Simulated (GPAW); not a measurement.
The system is TaRu.

```
Ta Ru
1.0
     1.65412   -2.34161    0.00000
     1.65412    2.34161    0.00000
     0.00000    0.00000    4.16242
Ta Ru
1 1
Direct
  0.50000 0.50000 0.50000
  0.00000 0.00000 0.00000
```

The cell comes from a database or a generator and needn't be the stable form of this composition.

| Property | Result |
| --- | --- |
| Program | GPAW 26.7.0 |
| Task | single point |
| Functional | PBEsol |
| Potentials or basis | PAW data sets generated in the run's folder for this functional |
| Cutoff | 600 eV |
| Basis | pw |
| k mesh | 10 × 10 × 7 |
| Occupations | fermi-dirac, width 0.05 eV |
| Spin | no spin polarisation |

On this cell: pressure -8.6 GPa; largest force under 0.003 eV/Å; band gap on the k mesh none (metal or under the smearing width).

The same run follows on a disturbed copy (atoms moved at random, drawn with an rms of 0.05 Å):

```
Ta Ru
1.0
     1.65412   -2.34161    0.00000
     1.65412    2.34161    0.00000
     0.00000    0.00000    4.16242
Ta Ru
1 1
Direct
  0.50828 0.50940 0.49595
  0.01043 0.97788 0.98616
```

What does the disturbed cell give?

The energy (extrapolated to zero smearing) moves by +11.9 meV/atom; pressure -8.2 GPa; largest force 0.513 eV/Å; band gap on the k mesh none (metal or under the smearing width).

Forces in eV/Å, atoms in the order of the input:
```
Ta  -0.203 -0.279 -0.379
Ru   0.203  0.279  0.379
```

Stress tensor (GPa, compression positive):
```
-7.24 -0.09  0.23
-0.09 -9.79  0.22
 0.23  0.22 -7.46
```

Run times: of two timed runs behind this (PBEsol single point; inputs of 2 atoms), the shorter took 96 s of wall time and the longer 4.2 min, on one thread of Arm Neoverse V1. The hosts were shared with other jobs, which can slow a run.
